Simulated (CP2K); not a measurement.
The system is HfTe2.

```
Hf Te
1.0
     3.99240    0.00000    0.00000
    -1.99620    3.45752    0.00000
     0.00000    0.00000    7.03236
Hf Te
1 2
Direct
  0.00000 0.00000 0.00000
  0.66667 0.33333 0.75270
  0.33333 0.66667 0.24730
```

The cell is a database's computed one.

Base run:

* Program: CP2K 2026.2
* Functional: HLE16
* Potentials or basis: POTENTIAL_UZH Hf GTH-PBE-q12, Te GTH-PBE-q6; TZVP-MOLOPT-PBE-GTH basis
* Density cutoff: 9184 eV
* k mesh: 8 × 8 × 4
* Occupations: fermi-dirac, width 0.05 eV
* Spin: no spin polarisation

Its results: band gap on the k mesh none (metal or under the smearing width); pressure -7.7 GPa; largest force 1.598 eV/Å.

Problem. The run is repeated on the same cell with these changes: functional from HLE16 to M06-L. What comes out?

Solution. Band gap on the k mesh none (metal or under the smearing width); pressure 0.6 GPa; largest force 0.452 eV/Å.

Caveats: the potentials were made for another functional, which shifts forces and pressure; the basis of atomic orbitals isn't converged, which shifts pressures, moduli and gaps; the potentials were made for a functional far from this one (some runs).

Cost: of two timed runs behind this (inputs of 3 atoms), the shorter took 27 s of wall time and the longer 58 s, on one thread of Arm Neoverse V2. Launch command: `OMP_NUM_THREADS=1 cp2k.psmp -i hfte2_charges.inp -o hfte2_charges.out`. The hosts were shared, so the times are rough.
